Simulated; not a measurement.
InCl (Cmcm) from a database structure, relaxed with r2SCAN+rVV10, was run under altered settings. All numbers are computed, without spin polarisation but where a row says otherwise.

```
In Cl
1.0
     2.09480   -6.05860    0.00000
     2.09480    6.05860    0.00000
     0.00000    0.00000    4.43211
In Cl
2 2
Cartesian
  2.0948 1.3018 3.3241
  2.0948 -1.3018 1.1080
  2.0948 -4.1151 1.1080
  2.0948 4.1151 3.3241
```

The base run's other keys:
```yaml
kpoints:
  mp_grid: { grid: [4, 4, 4] }
hamiltonian:
  xc: hse06
scf:
  occupations: { method: fixed }
  n_extra_bands: 5
```

It takes 15 iterations with 2213 plane waves at 420 eV and 21 k points, and leaves a mean stress of +1.66 GPa. The gap over this mesh is 1.614 eV. It ran on 4 threads of Arm Neoverse N1 (shared host).

Outcomes, with energy and stress as changes against the base:
```csv
setting,outcome,ΔF (meV/atom),Δ mean stress (GPa),gap on the mesh (eV),iterations,wall time
"PBE hybrid, exx coeff 1.0, omega 0.1 1/Å",converged,–,-1.0,3.993,21,78 s
"PBE hybrid, exx coeff 0.35, omega 0.2078 1/Å",converged,–,-0.1,1.782,15,59 s
"PBE hybrid, exx coeff 0.15, omega 0.1 1/Å",converged,–,+0.1,1.604,13,56 s
scf.mixing.preconditioner: kerker,converged,0.0,0.0,1.614,16,57 s
```
A dash marks a value that wasn't obtained or can't be compared. Stress is positive in compression. The base took 56 s.

- PBE hybrid, exx coeff 1.0, omega 0.1 1/Å. That is 100 % exact exchange, screened with ω = 0.1 1/Å, against HSE06's 25 % screened at 0.208 1/Å. The mean stress moves by -1.0 GPa and the gap on the mesh by +2.379 eV (to 3.993). Totals of different functionals aren't comparable. The program warns that on this mesh the truncation of the exchange isn't bounded, so part of the change can be an error of the mesh.
- PBE hybrid, exx coeff 0.35, omega 0.2078 1/Å. That is 35 % exact exchange, screened with ω = 0.2078 1/Å, against HSE06's 25 % screened at 0.208 1/Å. The mean stress moves by -0.1 GPa and the gap on the mesh by +0.169 eV (to 1.782). Totals of different functionals aren't comparable.
- PBE hybrid, exx coeff 0.15, omega 0.1 1/Å. That is 15 % exact exchange, screened with ω = 0.1 1/Å, against HSE06's 25 % screened at 0.208 1/Å. The mean stress moves by +0.1 GPa and the gap on the mesh by -0.010 eV (to 1.604). Totals of different functionals aren't comparable. The program warns that on this mesh the truncation of the exchange isn't bounded, so part of the change can be an error of the mesh.

Within 1 meV an atom, 0.1 GPa and 0.005 eV of the base stay: scf.mixing.preconditioner: kerker.

No spin-orbit coupling is included; it can move band edges with weight on the heavy atoms by tenths of an eV.

The program warns that its thresholds are loose for a hybrid's stress.

The meshes of the hybrids are coarse, so their gaps aren't converged to the digits shown.
